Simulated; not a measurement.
# Which element took the place of Be in LaBe?

```
La Be
1.0
     7.93888    0.00000    0.00000
     0.00000    3.77997    0.00000
     0.00000    0.00000    5.70311
La Be
4 4
Cartesian
  1.4298 0.9450 0.6479
  2.5396 2.8350 3.4994
  5.3992 0.9450 2.2037
  6.5091 2.8350 5.0552
  0.2405 0.9450 3.4715
  3.7289 2.8350 0.6199
  4.2100 0.9450 5.0832
  7.6983 2.8350 2.2316
```

Computed with plane-wave PAW DFT: PBE, 420 eV cutoff, 4×7×5 Γ-centred mesh, gaussian occupations of width 0.020 eV. Spin: none. Single points at fixed atoms.

Every Be was replaced by another element on the same fractional sites, and the cell was resized from 21.39 to 25.62 Å³ an atom (4×8×6 Γ-centred mesh, fermi-dirac occupations of width 0.100 eV).

The runs give:

| quantity | LaBe | the new compound |
| --- | --- | --- |
| pressure (GPa) | 3.7 | 0.4 |
| formation energy (eV/atom) | 0.245 | -0.731 |

Mean Bader charges in e: the swapped site -0.68 → -1.10; La +0.68 → +1.10.

**Question.** Which of these is the best guess for the element put in?
A. Si
B. C
C. S
D. Cl

**Answer.** A. The compound is LaSi. Its Si site carries -1.10 e; Si has 4 outer electrons, a Pauling electronegativity of 1.90 and a covalent radius of 1.11 Å, against 2, 1.57 and 0.96 Å for Be. C has 4, 2.55 and 0.76 Å; S has 6, 2.58 and 1.05 Å; Cl has 7, 3.16 and 1.02 Å. Charge, size and the count of electrons narrow the choice, and this is the element that was used.

Origins: LaBe, a known structure type with other elements put in, at an estimated volume; LaSi, a database entry at a slightly scaled volume. An invented cell need not be a known compound.

Caveats: atoms and cells are not relaxed; pressure is positive in compression; a dash marks a value that doesn't apply or isn't given.

Of two timed runs behind this (inputs of 8 atoms), the shorter took 66 s of wall time and the longer 71 s, on one thread of Intel Xeon 6975P-C (Granite Rapids), where recorded. Launch command of the longer: `dft run input.yaml --threads 1 --pin off --max-ram 2560MiB --backend cpu --events-out ev --progress --plain --runs-dir out`. Some hosts were shared, so the times are rough. The program was a development build.
